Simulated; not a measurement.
# Which way does LiBr + RbCl ⇌ LiCl + RbBr run?

Plane-wave DFT with scalar-relativistic PAW potentials, cutoff 420 eV, Γ-centred meshes chosen by cell and gap, Gaussian smearing with energies taken to zero width. Every cell was relaxed (cell and atoms) in a run of its own, within the symmetry of its start. Functional: PBE.

Total energies hold large constants for each element; a whole number of eV per atom of each element is taken off below, which cancels in a balanced reaction.

```tsv
compound	lowest structure computed	structures tried	V (Å³/atom)	gap on mesh (eV)	E (eV per formula unit, common shift removed)
LiBr	P6_3mc	6	25.65	4.92	-3.0174
RbCl	Fm-3m	2	37.53	4.84	-4.7651
LiCl	P6_3mc	6	20.98	5.94	-3.8856
RbBr	Fm-3m	5	43.11	4.20	-4.0705
```

Problem. Work out the reaction energy at 0 K.

Solution. ΔE = E(LiCl) + E(RbBr) − E(LiBr) − E(RbCl) = -0.174 eV, or -17 kJ per mole of reaction (-43 meV/atom). The right side is lower: Li takes Cl and Rb takes Br. Pauling's electronegativities (Rb 0.82, Li 0.98; Br 2.96, Cl 3.16) would pair Rb with Cl, the most ionic bond; the result goes the other way, so matching of sizes, lattice energies or covalent bonding outweigh it. The smaller cation ends with the smaller anion, the pairing that gives the greater sum of ionic lattice energies, which go as 1/(r₊ + r₋). All four are computed as solids; where they are solids at ordinary conditions entropy changes little. A lower structure that wasn't tried would shift the value, and mixed crystals may lie lower than either side. This functional puts LiBr lowest in P6_3mc, which isn't its usual phase at room temperature. This functional puts LiCl lowest in P6_3mc, which isn't its usual phase at room temperature.

Time and hardware: 4 timed runs behind this (PBE cell relaxation; inputs of 2 to 4 atoms) took 1.8 to 12 s of wall time each, on 2 to 4 threads of various Arm Neoverse and Intel Xeon processors. Launch command of the longest: `dft run input.yaml --threads 4 --pin off --max-ram 8192MiB --backend cpu --events-out ev --progress --plain --runs-dir out`. The hosts were shared, so the times are rough. The program was a development build.
